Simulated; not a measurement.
Input and command of a calculation (plane waves; scalar-relativistic PAW potentials unless the input names others):

```yaml
crystal:
  lattice:
    - [3.16876783, 0.0, 0.0]
    - [0.0, 3.16876783, 0.0]
    - [0.0, 0.0, 3.16876783]
  atoms:
    - { symbol: Nb, position: [0.0, 0.0, 0.0] }
    - { symbol: Ag, position: [0.5, 0.5, 0.5] }
    - { symbol: O, position: [0.5, 0.0, 0.0] }
    - { symbol: O, position: [0.0, 0.5, 0.0] }
    - { symbol: O, position: [0.0, 0.0, 0.5] }
basis:
  ecutwfc: 500
kpoints:
  mp_grid: { grid: [8, 8, 8] }
hamiltonian:
  xc: r2scan
scf:
  occupations: { method: gaussian, width: 0.02 }
  max_iter: 80
output:
  forces: true
  eigenvalues: true
  stress: true
```

```bash
dft run input.yaml --threads 1 --pin off --max-ram 2560MiB --backend cpu --events-out ev --progress --plain --runs-dir out
```

Abridged log:
```
Basis set: ecut = 500 eV, 799 PW (Γ), exchange–correlation on 96×96×96 points (64 copies of the dense FFT grid, shifted against one another)
Bands: 30, of which v1, the nominal top of the filled ones, is band 25 counted from 1 (24 counted from 0)
Symmetry: 48 space group operations
k-points: 35 of 512
SCF iter   1: F=—  HF=-13844.944157 eV  |F-HF|=—  |Δ(HF+E_count)|=         —  Δρ=6.87e-2  dr2=2.16e0  dr2_τ=2.12e0  ethr=1.77e-3  ⟨swp⟩=6.4  Hψ=4646  notcnv=0
SCF iter   2: F=—  HF=-13844.667819 eV  |F-HF|=—  |Δ(HF+E_count)|=   2.76e-1  Δρ=2.98e-2  dr2=4.39e-1  dr2_τ=2.12e-2  ethr=1.77e-3  ⟨swp⟩=3.7  Hψ=2359  notcnv=0  defer=33
SCF iter   3: F=—  HF=-13844.517996 eV  |F-HF|=—  |Δ(HF+E_count)|=   1.50e-1  Δρ=9.44e-3  dr2=2.48e-2  dr2_τ=5.08e-3  ethr=8.78e-4  ⟨swp⟩=3.1  Hψ=1952  notcnv=0  defer=33
SCF iter   4: F=—  HF=-13844.516407 eV  |F-HF|=—  |Δ(HF+E_count)|=   1.59e-3  Δρ=4.31e-3  dr2=2.89e-3  dr2_τ=1.05e-3  ethr=4.96e-5  ⟨swp⟩=2.8  Hψ=2135  notcnv=0  defer=33
SCF iter   5: F=—  HF=-13844.516182 eV  |F-HF|=—  |Δ(HF+E_count)|=   2.26e-4  Δρ=9.27e-4  dr2=1.27e-4  dr2_τ=2.95e-5  ethr=5.78e-6  ⟨swp⟩=2.0  Hψ=1952  notcnv=0  defer=33
SCF iter   6: F=—  HF=-13844.516230 eV  |F-HF|=—  |Δ(HF+E_count)|=   4.80e-5  Δρ=1.98e-4  dr2=5.65e-6  dr2_τ=1.57e-6  ethr=2.53e-7  ⟨swp⟩=2.0  Hψ=1885  notcnv=0  defer=33
SCF iter   7: F=—  HF=-13844.516237 eV  |F-HF|=—  |Δ(HF+E_count)|=   7.71e-6  Δρ=3.34e-5  dr2=2.10e-7  dr2_τ=2.85e-8  ethr=1.13e-8  ⟨swp⟩=2.0  Hψ=1612  notcnv=0  defer=33
SCF iter   8: F=-13844.516237 eV  HF=-13844.516237 eV  |F-HF|=7.08e-10  |Δ(HF+E_count)|=   1.39e-8  Δρ=2.37e-6  dr2=7.45e-10  dr2_τ=3.62e-10  ethr=2.00e-10  ⟨swp⟩=10.2  Hψ=4500  notcnv=0
SCF 1 converged in 8 iterations: F = -13844.516237 eV  dr2 = 7.45e-10
SCF converged after 8 iterations
Free energy (F): -13844.516237 eV
Harris-Foulkes:  -13844.516237 eV  (|F-HF|=7.08e-10)
Internal energy: -13844.516053 eV  (E = F + TS)
E sigma→0 (E₀):  -13844.516145 eV
Entropy (-TS):   -0.000184 eV (-0.037 meV/atom)
Fermi energy:    28.373055 eV
--- Forces (eV/Å), atoms counted from 1 ---
  atom   1  Nb     0.00000000     0.00000000     0.00000000
  atom   2  Ag     0.00000000     0.00000000     0.00000000
  atom   3  O      0.00000000     0.00000000     0.00000000
  atom   4  O      0.00000000     0.00000000     0.00000000
  atom   5  O      0.00000000     0.00000000     0.00000000
--- Stress (GPa, compression-positive) ---
      582.895915       0.000000       0.000000
        0.000000     582.895915       0.000000
        0.000000       0.000000     582.895915
  P = ⅓ Tr σ = 582.8959 GPa (5828.959 kbar)
```

Task: The run was meant for a cell not far from equilibrium. What should be changed?

Result: The fault is a lattice far too small (lattice vectors times 0.800). Setting it back cures it. The run converged all the same, with an energy at zero smearing 6.3 eV/atom above the reference's, pressure 582.90 GPa, largest force 0.000 eV/Å, no gap on the mesh, so convergence alone doesn't show that an input is right. A reference run of the cell with lattice vectors 3.9610 0.0000 0.0000; 0.0000 3.9610 0.0000; 0.0000 0.0000 3.9610 Å and the atoms in their places converged with pressure 0.04 GPa, largest force 0.000 eV/Å, gap on the mesh 1.81 eV.

Time: 6 s on 1 thread of AMD EPYC 7R43 64-Core Processor (Zen 3), with other jobs on the host, peak memory 0.45 GiB.